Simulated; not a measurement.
Structure: an 8-atom cell of AlO2H (Pnnm) from a materials database, at its r2SCAN minimum. It is orthorhombic, Pnnm (No. 58); conventional cell a = 4.148 Å, b = 4.683 Å, c = 2.832 Å, 6.88 Å³ an atom. Around Al lie 6 O at 1.91–1.93 Å; around H lie 2 O at 1.20 Å; around O lie 1 H at 1.20 Å and 3 Al at 1.91–1.93 Å.

```xyz
8
Lattice="4.1483 0.0000 0.0000 0.0000 4.6834 0.0000 0.0000 0.0000 2.8319" Properties=species:S:1:pos:R:3 pbc="T T T"
Al    2.0741    2.3417    1.4160
Al    0.0000    0.0000    0.0000
H     2.0741    0.0000    1.4160
H     0.0000    2.3417    0.0000
O     3.0653    0.6830    1.4160
O     1.0829    4.0004    1.4160
O     3.1571    3.0247    0.0000
O     0.9912    1.6587    0.0000
```

3 runs of a plane-wave code on this cell differ in the functional (and in the settings that go with it). Levels are in eV from each run's valence top; v1 is the last filled band, c1 the first empty one.

Run A, mean stress -1.1 GPa (compression positive):

| point | v4 | v3 | v2 | v1 | c1 | c2 |
| --- | --- | --- | --- | --- | --- | --- |
| Γ | -1.16 | -0.74 | -0.11 | 0.00 | 8.85 | 11.63 |
| X | -1.00 | -1.00 | -0.98 | -0.98 | 11.41 | 11.41 |
| S | -1.53 | -1.53 | -1.08 | -1.08 | 12.25 | 12.25 |
| Y | -1.01 | -1.01 | -0.84 | -0.84 | 11.66 | 11.66 |
| Z | -2.54 | -2.54 | -1.26 | -1.26 | 13.63 | 13.63 |
| U | -1.77 | -1.77 | -0.67 | -0.67 | 13.93 | 13.93 |

Run B, mean stress +7.4 GPa (compression positive):

| point | v4 | v3 | v2 | v1 | c1 | c2 |
| --- | --- | --- | --- | --- | --- | --- |
| Γ | -1.00 | -0.63 | -0.06 | 0.00 | 6.29 | 9.11 |
| X | -0.90 | -0.90 | -0.84 | -0.84 | 8.72 | 8.72 |
| S | -1.35 | -1.35 | -0.98 | -0.98 | 9.62 | 9.62 |
| Y | -0.93 | -0.93 | -0.71 | -0.71 | 8.95 | 8.95 |
| Z | -2.31 | -2.31 | -1.16 | -1.16 | 10.91 | 10.91 |
| U | -1.61 | -1.61 | -0.60 | -0.60 | 11.08 | 11.08 |

Run C, mean stress -1.1 GPa (compression positive):

| point | v4 | v3 | v2 | v1 | c1 | c2 |
| --- | --- | --- | --- | --- | --- | --- |
| Γ | -1.15 | -0.74 | -0.11 | 0.00 | 8.10 | 10.87 |
| X | -0.99 | -0.99 | -0.98 | -0.98 | 10.64 | 10.64 |
| S | -1.52 | -1.52 | -1.08 | -1.08 | 11.49 | 11.49 |
| Y | -1.00 | -1.00 | -0.84 | -0.84 | 10.89 | 10.89 |
| Z | -2.53 | -2.53 | -1.25 | -1.25 | 12.86 | 12.86 |
| U | -1.76 | -1.76 | -0.67 | -0.67 | 13.15 | 13.15 |

**Question.** Match the runs to PBE, HSE06, PBE0.

**Answer.** A is PBE0, B is PBE, C is HSE06. In order of the gap: PBE 6.29, HSE06 8.10, PBE0 8.85 eV.

Spin-unpolarised throughout; all numbers are computed.

The program warns that its thresholds are loose for a hybrid's stress.

The meshes of the hybrids are coarse, so their gaps aren't converged to the digits shown.

Wall-clock times with 8 atoms in the input: PBE band structure, 5.9 s; PBE relaxation, 13 s; r2SCAN relaxation, 33 s; PBE0 single point, 83 s; HSE06 single point, 86 s. They ran on 4 threads of AMD EPYC (Zen 3). Launch command: `dft run input.yaml --threads 4 --pin off --max-ram 5529MiB --backend cpu --events-out ev --progress --plain --runs-dir out`. The times give a sense of scale, and aren't a controlled comparison. The hosts were shared, so the times are rough. The program was a development build.
